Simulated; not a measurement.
# CuPt: single point with PBE

Crystal: CuPt.

```
Pt Cu
1.0
     1.36230    0.78652    4.24445
    -1.36230    0.78652    4.24445
     0.00000   -1.57305    4.24445
Pt Cu
1 1
Direct
  0.50000 0.50000 0.50000
  0.00000 0.00000 0.00000
```

The cell comes from a database or a generator and needn't be the stable form of this composition.

* Program: an electronic-structure code
* Task: single point
* Functional: PBE
* Potentials or basis: built-in PAW
* Cutoff: 420 eV (not typed: the program's choice for these potentials)
* k mesh: 11 × 11 × 11
* Occupations: fermi-dirac, width 0.05 eV
* Spin: no spin polarisation

The pressure is 5.6 GPa and the band gap on the k mesh is none (metal or under the smearing width).

Stress tensor (GPa, compression positive):
```
5.50 0.00 0.00
0.00 5.50 0.00
0.00 0.00 5.74
```

Levels at points of the mesh, in eV from the Fermi level:
```tsv
k point	band 16	band 17	band 18	band 19	band 20	band 21	band 22	band 23
(0.00, 0.00, 0.00)	-1.64	-1.64	-0.23	-0.23	0.02	6.01	15.49	18.61
```

It took 2.8 s on 2 threads of Arm Neoverse V2, with other jobs on the host, peak memory 0.37 GiB.

Spin-orbit coupling is left out, which matters for the levels of Pt.
